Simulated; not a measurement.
## Relaxation of TiRh

These are results of an electronic-structure code, DFT PBE, scalar-relativistic, plane waves, PAW, not measurements. Run with 420 eV cutoff, 14×14×14 k-mesh, Gaussian smearing of 0.10 eV, no spin polarisation.

What was changed in TiRu: Ru → Rh on all its sites, cell and atoms relaxed.

Input:

```yaml
crystal:
  lattice:
    - [3.1117113161, 0.0, 0.0]
    - [0.0, 3.1117113161, 0.0]
    - [0.0, 0.0, 3.1117113161]
  atoms:
    - { symbol: Ti, position: [0.5, 0.5, 0.5] }
    - { symbol: Rh, position: [0.0, 0.0, 0.0] }
basis:
  ecutwfc: 420
kpoints:
  mp_grid: { grid: [14, 14, 14] }
hamiltonian:
  xc: pbe
scf:
  occupations: { method: gaussian, width: 0.1 }
output:
  forces: true
  stress: true
  eigenvalues: true
relax:
  adjacent_minimum: "off"
  f_tol: 0.01
  max_steps: 60
  cell: { stress_tol: 0.1 }
```

F is the free energy. Steps run on the plane waves of an earlier cell, but the last one, and at times one on the way, on a freshly chosen basis, so a repeated geometry can differ a little in energy.

Steps:

```csv
step,F − F(1) (eV),largest force component (eV/Å),V (Å³/atom),P (GPa)
1,0.0000,0.000,15.065,-0.38
2,-0.0001,0.000,15.009,0.32
3,-0.0001,0.000,15.035,0.00
4,-0.0001,0.000,15.035,0.00
```

Relaxed structure:

```xyz
2
Lattice="3.1096 0.0000 0.0000 0.0000 3.1096 0.0000 0.0000 0.0000 3.1096" Properties=species:S:1:pos:R:3 pbc="T T T"
Ti    1.5548    1.5548    1.5548
Rh    0.0000    0.0000    0.0000
```

The structure is cubic, space group Pm-3m (No. 221). The conventional cell has a = 3.110 Å, b = 3.110 Å, c = 3.110 Å, α = 90.00°, β = 90.00°, γ = 90.00°. Ti (site symmetry m-3m) has 8 Rh at 2.69 Å as nearest neighbours. Around Rh (site symmetry m-3m) lie 8 Ti at 2.69 Å.

The run converged. The run took about 14 core-seconds.